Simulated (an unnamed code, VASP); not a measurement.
## Cross-check of SiC (Moissanite 3C) between VASP and the unnamed code

One calculation is typed for both programs; each brings its own data sets. How far apart do they land? The cell is taken from a series of runs on this material, whose earlier steps may have relaxed, scaled, displaced or heated it; both programs get it as it stands.

Method: plane waves, with VASP 6.6.1 beside it; r2SCAN, in the unnamed code.

## Step 1: Starting point

Symmetry: F-43m, No. 216, cubic system. Conventional cell: a = 4.358 Å, b = 4.358 Å, c = 4.358 Å, α = 90.00°, β = 90.00°, γ = 90.00°. Si has 4 C at 1.89 Å nearest. C has 4 Si at 1.89 Å nearest. Farther neighbours are not listed.

## Step 2: unnamed code: dielectric response, r2SCAN

The unnamed code runs on its default PAW (the set named soft_2) files.

The response to a field tests empty states and converges slowly with the mesh.

input.yaml

```yaml
crystal:
  lattice:
    - [0.0, 2.179, 2.179]
    - [2.179, 0.0, 2.179]
    - [2.179, 2.179, 0.0]
  atoms:
    - { symbol: Si, position: [0.0, 0.0, 0.0] }
    - { symbol: C, position: [0.75, 0.75, 0.75] }
kpoints:
  mp_grid: { grid: [9, 9, 9] }
scf:
  occupations: { method: fixed }
hamiltonian:
  xc: r2scan
  pseudopotentials: { kind: paw }
dielectric: {}
```

Command:

```console
dft run input.yaml --threads 4 --pin off --max-ram 8192MiB --backend cpu --events-out ev --progress --plain --runs-dir out
```

Numbers of over 12 decimals in the logs are rounded to 6 here.

Log:

```text
Engine: dft, aarch64-unknown-linux-gnu
Pseudopotentials: kind: paw
Pseudopotential: Si, paw, valence charge 4, recommended cutoff 500 eV (meta_gga), Si.paw
Pseudopotential: C, paw, valence charge 4, recommended cutoff 500 eV (meta_gga), C.paw
Functional definition: r2SCAN
  parameter k0 = 0.174
  parameter k1 = 0.065
  parameter a1 = 4.9479
  exchange = r2scan_x(k0 = k0, k1 = k1, a1 = a1)
  correlation = r2scan_c
Crystal: 2 atoms, lattice volume = 20.692 Å³
Basis set: ecut = 500 eV, 531 PW (Γ), exchange–correlation on 96×96×96 points (64 copies of the dense FFT grid, shifted against one another)
Bands: 8, of which v1, the nominal top of the filled ones, is band 4 counted from 1 (3 counted from 0)
Symmetry: 24 space group operations
k-points: 125 of 729 (irreducible under 4 space group operations, time reversal used)
Non-local potential: Si, projectors of the file, l = 0: 2, l = 1: 2, l = 2: 2
Non-local potential: C, projectors of the file, l = 0: 2, l = 1: 2, l = 2: 1
PAW form: soft (Blöchl's): semilocal exchange-correlation on the pseudo side does not see the compensation charge
PAW frozen core: Si, regenerated for the run's functional (the file was generated under x = pbe(κ = 0.804, μ = 0.219515), c = pbe(β = 0.066725))
PAW frozen core: C, regenerated for the run's functional (the file was generated under x = pbe(κ = 0.804, μ = 0.219515), c = pbe(β = 0.066725))
PAW one-centre angular grid: Si, 302 points (default); XC on 160 Gauss nodes
PAW one-centre angular grid: C, 302 points (default); XC on 239 of its mesh's 2573 points in the sphere
Initial density: superposition of atomic densities (neutral atoms: chi_scale 0, normalization atom), corrected by the library's trained network
Initial wavefunctions: pseudopotential atomic-orbital guess
Functional: x = r2scan, c = r2scan; τ floored in thin density (d = 2e-4 eV/Å³)
SCF iter   1: F=—  HF=-891.289447 eV  |F-HF|=—  |Δ(HF+E_count)|=         —  Δρ=5.87e-3  dr2=4.79e-3  dr2_τ=1.94e-1  ethr=1.77e-3  ⟨swp⟩=5.2  Hψ=7133  notcnv=0  defer=229
preconditioner: auto → none  [insulator: Δε(μ)=1.814 eV  Ē_g=14.999 eV  n_scr=0 (ndim 8)  ℏωp=23.1 eV  f_vac=0.000  ε∞_Penn≈3.4]
SCF iter   2: F=—  HF=-891.333680 eV  |F-HF|=—  |Δ(HF+E_count)|=   4.42e-2  Δρ=3.99e-3  dr2=1.78e-3  dr2_τ=3.47e-5  ethr=5.98e-5  ⟨swp⟩=2.0  Hψ=2764  notcnv=0  defer=240
SCF iter   3: F=—  HF=-891.333640 eV  |F-HF|=—  |Δ(HF+E_count)|=   4.02e-5  Δρ=1.07e-3  dr2=1.96e-4  dr2_τ=5.28e-6  ethr=2.22e-5  ⟨swp⟩=2.6  Hψ=1713  notcnv=0  defer=240
SCF iter   4: F=—  HF=-891.333665 eV  |F-HF|=—  |Δ(HF+E_count)|=   2.58e-5  Δρ=1.10e-4  dr2=2.00e-6  dr2_τ=4.89e-7  ethr=2.45e-6  ⟨swp⟩=2.3  Hψ=1701  notcnv=0  defer=240
SCF iter   5: F=—  HF=-891.333666 eV  |F-HF|=—  |Δ(HF+E_count)|=   9.47e-7  Δρ=5.54e-5  dr2=5.39e-7  dr2_τ=2.47e-8  ethr=2.50e-8  ⟨swp⟩=2.0  Hψ=1467  notcnv=0
SCF iter   6: F=—  HF=-891.333666 eV  |F-HF|=—  |Δ(HF+E_count)|=   4.10e-7  Δρ=2.52e-5  dr2=1.10e-7  dr2_τ=7.86e-10  ethr=6.74e-9  ⟨swp⟩=2.0  Hψ=1393  notcnv=0
SCF iter   7: F=—  HF=-891.333666 eV  |F-HF|=—  |Δ(HF+E_count)|=   4.09e-9  Δρ=5.33e-6  dr2=5.02e-9  dr2_τ=3.73e-11  ethr=1.38e-9  ⟨swp⟩=2.0  Hψ=1492  notcnv=0
SCF iter   8: F=-891.333666 eV  HF=-891.333666 eV  |F-HF|=1.43e-11  |Δ(HF+E_count)|=  3.09e-11  Δρ=6.66e-7  dr2=7.72e-11  dr2_τ=5.89e-13  ethr=1.25e-12  ⟨swp⟩=2.1  Hψ=4755  notcnv=0
SCF 1 converged in 8 iterations: F = -891.333666 eV  dr2 = 7.72e-11
  greatest PAW one-centre occupation: 0.658 electrons in one spin orbital (limit 2), on the C atom at site 1 (counted from 0), in its partial waves of l = 0
NSCF: frozen V_eff on 6 k-points
DFPT response loops at Γ: preconditioner auto → none (the input reference at scf.mixing.eps_inf says where Resta's filter doesn't serve); β = 0.50; Broyden in place of MSR1
── the response to a field inside a basis, on 10×10×10 k-points: an SCF that follows is theirs, and a resumed run solves both again ──
Bands: 5, of which v1, the nominal top of the filled ones, is band 4 counted from 1 (3 counted from 0)
k-points: 110 of 1000 (irreducible under 6 space group operations, time reversal used)
Initial density: handed on by an earlier stage of this run
Initial wavefunctions: pseudopotential atomic-orbital guess (no wavefunctions were taken with the density)
Eigensolver: Dense (110 Hₖ)
SCF iter   1: F=—  HF=-891.332749 eV  |F-HF|=—  |Δ(HF+E_count)|=         —  Δρ=8.33e-5  dr2=3.63e-7  dr2_τ=2.74e-7  ethr=1.00e-1
preconditioner: auto → none  [insulator: Δε(μ)=1.944 eV  Ē_g=11.477 eV  n_scr=0 (ndim 8)  ℏωp=23.1 eV  f_vac=0.000  ε∞_Penn≈5.0]
SCF iter   2: F=-891.332750 eV  HF=-891.332750 eV  |F-HF|=1.55e-7  |Δ(HF+E_count)|=   6.75e-7  Δρ=4.34e-5  dr2=6.43e-8  dr2_τ=4.87e-8  ethr=4.54e-9
SCF 1 converged in 2 iterations: F = -891.332750 eV  dr2 = 6.43e-8
  greatest PAW one-centre occupation: 0.659 electrons in one spin orbital (limit 2), on the C atom at site 1 (counted from 0), in its partial waves of l = 0
DFPT response loops at Γ: mixed as the last ones told, above
SCF converged after 8 iterations
Free energy (F): -891.333666 eV
Harris-Foulkes:  -891.333666 eV  (|F-HF|=1.43e-11)
Internal energy: -891.333666 eV  (E = F + TS)
E sigma→0 (E₀):  -891.333666 eV
Fermi energy:    9.361512 eV
--- Per-component energies (eV) ---
  E_band       = 25.469925
  E_kinetic    = 135.974830
  E_local      = -103.625607  (includes V_loc(G=0)·N_el)
  E_nonlocal   = 50.355292
  E_hartree    = 32.471356
  E_xc         = -101.336399
  E_vxc        = -118.607563  (∫ρ·V_xc dr)
  E_paw        = -620.288160  (= ΣΔE_a)
  E_vpaw       = -9.137488  (= ΣTr[D̂ρ^β])
  E_aug_tail   = 0.000008  (compensation charges beyond the density's cutoff)
  E_vtau       = 5.567682  (kinetic-family band-sum trace: ∫τ·v_τ [+ j·A + Jᵃ·Aᵃ] dr)
  E_ewald      = -284.783780
  E_core_change = -0.101207  (= ΣΔE_core)
  E_smearing   = -0.000000  (= −TS)
  E_closure    = 0.000000  (closes the sum)
  Σ components = -891.333666   (vs F -891.333666, Δ=0.00e0)
--- Band table (eV; the first three rows and the last of 125) ---
  k-point 0: bands = ["-6.8189", "9.3615", "9.3615", "9.3615", "16.1630", "17.2118", "17.2118", "17.2118"]
  k-point 1: bands = ["-6.5692", "8.0987", "9.1919", "9.1919", "16.4212", "17.5199", "17.5199", "17.6645"]
  k-point 2: bands = ["-5.8359", "5.5648", "8.8225", "8.8225", "16.0267", "17.8643", "17.8643", "19.1823"]
  k-point 124: bands = ["-2.9745", "2.6863", "4.4411", "7.0700", "15.2113", "18.0125", "19.2956", "21.4001"]
--- Dielectric response (ions clamped): 3 representative field directions + reference, inside a basis on a mesh of 1000 k-points (Σ response iterations 15) ---
  ε∞ (high-frequency dielectric tensor):
        6.524204    -0.000000     0.000000
       -0.000000     6.524204     0.000000
        0.000000     0.000000     6.524204
  Born effective charges Z* (e; rows j = field, columns β = displacement):
    site 0:
         2.71868    0.00000    0.00000
        -0.00000    2.71868    0.00000
        -0.00000    0.00000    2.71868
    site 1:
        -2.71868   -0.00000   -0.00000
         0.00000   -2.71868   -0.00000
         0.00000   -0.00000   -2.71868
  Z* charge neutrality: 1.377e-4 e pre-enforcement
  solved inside a basis spanned on kpoints, on 10×10×10 k-points, its susceptibility summed on 14×14×14: ε∞ is read to err by 1.7e-2, Z* by 8.7e-3 e (field_mesh: kpoints solves on kpoints); Z* is corrected for what the basis lacks
```

It took 10 s on 4 threads of Arm Neoverse V2, shared host; peak memory 0.54 GiB.

In the SCF lines HF is the Harris–Foulkes energy and dr2 the Hartree energy of the density residual, in eV; the loop may stop once dr2 is under the threshold and the program's other checks hold. Hψ counts applications of the Hamiltonian.

(Part 1 of 2 ends here.)

[Lines on the potential files, build, host, timing and source positions are cut from VASP's logs without a mark.]

[Logs are printed without paths, hosts, clocks, repeated set-up lines and the standing remarks that a program may print on its own settings, such as how far it seeks lower states.]

[Hosts, paths, dates, database ids (printed as entryN), source tags and the programs' standing remarks are cut or masked in the printed files.]

[VASP runs that did not converge can be left out without a line of their own.]
